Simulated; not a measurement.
Space group Pm-3m (No. 221). a = 2.573 Å, b = 2.573 Å, c = 2.573 Å, α = 90.00°, β = 90.00°, γ = 90.00°
```json
{"atom": "Be", "site": "1a", "symmetry": "m-3m", "x": "0.0000", "y": "0.0000", "z": "0.0000"}
{"atom": "Co", "site": "1b", "symmetry": "m-3m", "x": "0.5000", "y": "0.5000", "z": "0.5000"}
```

Equation of state of this BeCo structure (not necessarily the ground state), with shape and atoms relaxed at each volume where symmetry leaves them free. It has no gap at any of these volumes. All numbers below come from DFT r2SCAN, scalar-relativistic, plane waves, PAW.

Cutoff 500 eV; k points 16×16×16 on the computed 2-atom cell (Γ-centred); Gaussian smearing, width 0.10 eV; collinear spin.

| V (Å³/atom) | E − E(largest V) (meV/atom) | P (GPa) |
| --- | --- | --- |
| 7.494 | 53.37 | 35.05 |
| 7.749 | 6.47 | 24.11 |
| 8.005 | -24.28 | 14.77 |
| 8.260 | -41.23 | 6.79 |
| 8.516 | -46.36 | -0.03 |
| 8.771 | -41.41 | -5.83 |
| 9.027 | -27.95 | -10.63 |
| 9.367 | 0.00 | -15.62 |

Problem. Fit a third-order Birch–Murnaghan equation to E(V).

Solution. V0 = 8.51 Å³/atom, B0 = 207 GPa, B0' = 4.6.

The state reached may not be the lowest one.

Wall time of the runs with 2 atoms in the input, where recorded: r2SCAN single point (7 runs), 23 to 32 s each on one thread of Arm Neoverse V1; r2SCAN cell relaxation, 88 s on one thread of Arm Neoverse V2. This isn't a like-for-like benchmark. The hosts were shared, and the program was a development build.
